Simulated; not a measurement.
**What is wrong with this input? (NbAs₂)**

The input below was meant for crystalline NbAs₂, with PBEsol, plane waves and PAW.

```yaml
crystal:
  lattice:
    - [4.684, -1.698, 0.0]
    - [4.684, 1.698, 0.0]
    - [-3.83093, 0.0, 6.79326]
  atoms:
    - { symbol: Nb, position: [0.1574, 0.1574, 0.1965] }
    - { symbol: Nb, position: [0.8426, 0.8426, 0.8035] }
    - { symbol: As, position: [0.4059, 0.4059, 0.1084] }
    - { symbol: As, position: [0.5941, 0.5941, 0.8916] }
    - { symbol: As, position: [0.86, 0.86, 0.472] }
    - { symbol: As, position: [0.14, 0.14, 0.528] }
basis:
  ecutwfc: 420
kpoints:
  mp_grid: { grid: [12, 12, 6] }
hamiltonian:
  xc: optb88
scf:
  occupations: { method: gaussian, width: 0.1 }
output:
  forces: true
  stress: true
  eigenvalues: true
```

Command:

```bash
dft run input.yaml --threads 1 --pin off --max-ram 2560MiB --backend cpu --events-out ev --progress --plain --runs-dir out
```

Output, shortened:

```text
Error: YAML parse error: error: line 18 column 7: hamiltonian.xc: unknown variant `optb88`, expected one of `lda`, `lda-pw`, `pw92`, `pbe`, `pbesol`, `rpbe`, `revpbe`, `blyp`, `pbe0`, `revpbe0`, `b3lyp`, `b3lyp5`, `hse06`, `wpbeh`, `hiss`, `lc_wpbe`, `cam_b3lyp`, `hf`, `r2scan`, `r2scanh`, `r2scan0`, `r2scan50`
  --> <input>:18:7
   |
16 |   mp_grid: { grid: [12, 12, 6] }
17 | hamiltonian:
18 |   xc: optb88
   |       ^ hamiltonian.xc: unknown variant `optb88`, expected one of `lda`, `lda-pw`, `pw92`, `pbe`, `pbesol`, `rpbe`, `revpbe`, `blyp`, `pbe0`, `revpbe0`, `b3lyp`, `b3lyp5`, `hse06`, `wpbeh`, `hiss`, `lc_wpbe`, `cam_b3lyp`, `hf`, `r2scan`, `r2scanh`, `r2scan0`, `r2scan50`
19 | scf:
20 |   occupations: { method: gaussian, width: 0.1 }
   |
```

Problem. What is wrong, and how is it cured?

Solution. The fault is a functional's name that the program doesn't know. The name isn't in the program's list. The cure is a listed name.

The change to the input:

```diff
 hamiltonian:
-  xc: optb88
+  xc: pbesol
```

The mended run converges, with a pressure of -2.37 GPa, a largest force of 0.201 eV/Å, no gap.

Time of the mended run: 39 s on 1 thread of Intel(R) Xeon(R) 6975P-C (Granite Rapids), on a shared host, peak memory 1.1 GiB.